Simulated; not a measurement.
**Calculated with an electronic-structure code: BaBiAu, settings compared**

The input file (plane waves):

```yaml
crystal:
  lattice:
    - [2.421688, 4.194486, 0.0]
    - [-2.421688, 4.194486, 0.0]
    - [0.0, 0.0, 9.160384]
  atoms:
    - { symbol: Bi, position: [0.3333, 0.3334, 0.75] }
    - { symbol: Bi, position: [0.6666, 0.6667, 0.25] }
    - { symbol: Au, position: [0.0, 0.0, 0.0] }
    - { symbol: Au, position: [0.0, 0.0, 0.5] }
    - { symbol: Ba, position: [0.3333, 0.3334, 0.25] }
    - { symbol: Ba, position: [0.6666, 0.6667, 0.75] }
  symmetry: { tolerance: 0.0003 }
kpoints:
  mp_grid: { grid: [4, 4, 2], shift: [0, 0, 0] }
magnetization:
  spin_polarized: false
scf:
  occupations: { method: gaussian, width: 0.1268 }
hamiltonian:
  pseudopotentials: { kind: paw }
  xc: pbe
basis:
  ecutwfc: 420
output:
  forces: true
  stress: true
  eigenvalues: true
  write_density: true
  write_potential: true
  elf: true
  volumetric_format: npy
```

Run with:

```bash
dft run input.yaml --threads 1 --pin off --max-ram 2560MiB --backend cpu --events-out ev --progress --plain --runs-dir out
```

Origin of the cell: a database entry, scaled a little.

Output of this run (shortened):

```
SCF iter   1: F=—  HF=-62987.397171 eV  Δρ=3.48e-3  dr2=5.60e-2
SCF iter   2: F=—  HF=-62987.388797 eV  Δρ=1.75e-3  dr2=1.20e-2
SCF iter   3: F=—  HF=-62987.387202 eV  Δρ=8.13e-4  dr2=3.92e-3
SCF iter   4: F=—  HF=-62987.386406 eV  Δρ=3.03e-4  dr2=4.74e-4
SCF iter   5: F=—  HF=-62987.386372 eV  Δρ=9.00e-5  dr2=2.16e-5
SCF iter   6: F=—  HF=-62987.386331 eV  Δρ=2.42e-5  dr2=1.30e-6
SCF iter   7: F=-62987.386332 eV  HF=-62987.386332 eV  Δρ=4.73e-6  dr2=4.06e-8
SCF 1 converged in 7 iterations: F = -62987.386332 eV  dr2 = 4.06e-8
SCF converged after 7 iterations
Free energy (F): -62987.386332 eV
Harris-Foulkes:  -62987.386332 eV  (|F-HF|=3.65e-8)
Internal energy: -62987.359431 eV  (E = F + TS)
E sigma→0 (E₀):  -62987.372881 eV
Entropy (-TS):   -0.026901 eV (-4.484 meV/atom)
Fermi energy:    11.027968 eV
--- Per-component energies (eV) ---
  E_band       = -963.077474
  E_kinetic    = 2175.253359
  E_local      = -9027.202760  (includes V_loc(G=0)·N_el)
  E_nonlocal   = 1382.067313
  E_hartree    = 3497.274116
  E_xc         = -1101.388203
  E_vxc        = -1119.074306  (∫ρ·V_xc dr)
  E_paw        = -51192.836172  (= ΣΔE_a)
  E_vpaw       = -1368.680275  (= ΣTr[D̂ρ^β])
  E_aug_tail   = 0.001986  (compensation charges beyond the density's cutoff)
  E_ewald      = -8720.529070
  E_smearing   = -0.026901  (= −TS)
  Σ components = -62987.386332   (vs F -62987.386332, Δ=0.00e0)
--- Forces (eV/Å), atoms counted from 1 ---
  atom   1  Bi     0.000000     0.000000     0.000000
  atom   2  Bi    -0.000000    -0.000000     0.000000
  atom   3  Au     0.000000     0.000000     0.000000
  atom   4  Au    -0.000000     0.000000    -0.000000
  atom   5  Ba    -0.000000     0.000000     0.000000
  atom   6  Ba    -0.000000    -0.000000     0.000000
  max |Σ_I F_I| component: 2.78e-17 eV/Å
--- Stress (GPa, compression-positive) ---
       23.049184       0.000000       0.000000
        0.000000      23.049184       0.000000
        0.000000       0.000000      -5.705857
  P = ⅓ Tr σ = 13.4642 GPa (134.642 kbar)
```

The same input was run again with these changes:

1. `basis.ecutrho_ratio` default → 9; `scf.mixing.algorithm` default → anderson; `scf.mixing.beta` default → 0.2; `scf.mixing.ndim` default → 16
2. `scf.lower_state_search` default → "off"; `hamiltonian.hubbard` default → { sites: [{ species: Au, l: d, u_eff: 2.0 }], double_counting: fll }; `scf.mixing.preconditioner` default → kerker_dos
3. `scf.convergence.dr2_threshold` default → 1.0e-08; `kpoints.mp_grid.shift` [0, 0, 0] → [0.5, 0.5, 0.5]
4. `accuracy` default → low; `scf.occupations.width` 0.1268 → 0.15

```csv
run,end,SCF iterations,P (GPa),max force component (eV/Å),moment (μB),ΔE(σ→0) (meV/atom)
base,converged,7,13.46,0.000,–,0
1,converged,10,13.46,0.000,–,0.04
2,converged,9,13.71,0.000,–,–
3,converged,8,13.84,0.071,–,18.66
4,converged,7,13.48,0.000,–,-0.15
```

Energies are compared only where functional, datasets, charge and starting cell are the same.

Caveats of the base run: no spin-orbit coupling, though heavy elements are present; the k mesh is coarse if the cell is a metal.

Run 3: the k mesh keeps only part of the crystal's symmetry.

Time of the base run: 3.7 s of wall time on 1 CPU thread(s) of a shared host, from the program's own first density.
